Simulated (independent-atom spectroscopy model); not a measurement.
X-ray fluorescence of SrTaNO₂

Material: SrTaNO₂, density 7.858 g/cm³ (from a DFT-relaxed cell). Simulated primary fluorescence of a thick homogeneous sample (Sherman equation, xraylib cascade cross sections); no secondary enhancement or detector response. Only a fixed set of main lines is modelled (Kα, Kβ; from Sc Lℓ, Lη, Lα, Lβ1-4,6,15, Lγ1-3; from Gd Mα and Mβ, which are rough), and Siegbahn partners within 80 eV are merged at their weighted mean. Lines under 1 keV or 0.3 % are left out.

Conditions: 20.216 keV photons, incidence 30°, take-off 60° from the surface.

```tsv
energy (keV)	assignment	relative intensity	depth (μm)
1.709	Ta Mα1,2	0.96	0.92
7.173	Ta Lℓ	1.1	4.2
8.140	Ta Lα1,2	29.6	5.2
8.428	Ta Lη	0.53	5.4
9.213	Ta Lβ4	4.0	6.1
9.316	Ta Lβ6	0.39	6.2
9.343	Ta Lβ1	22.7	6.2
9.488	Ta Lβ3	5.3	6.3
9.651	Ta Lβ2,15	6.5	6.5
10.895	Ta Lγ1	3.4	5.1
11.251	Ta Lγ2,3	1.7	4.6
14.142	Sr Kα1,2	100.0	5.9
15.832	Sr Kβ1,3	18.2	6.7
16.085	Sr Kβ2	2.4	6.9
```

The depth is the 1/e sampling depth of each line in this geometry.

Question: How do the shares of the listed intensity compare with the atomic fractions?

Answer: Sr: 61.2 % of the intensity, 20.0 % of the atoms; Ta: 38.8 % of the intensity, 20.0 % of the atoms. Excitation, fluorescence yield and absorption in the matrix differ from line to line. No peak is listed for N, O (not excited, outside the range or under the cut).
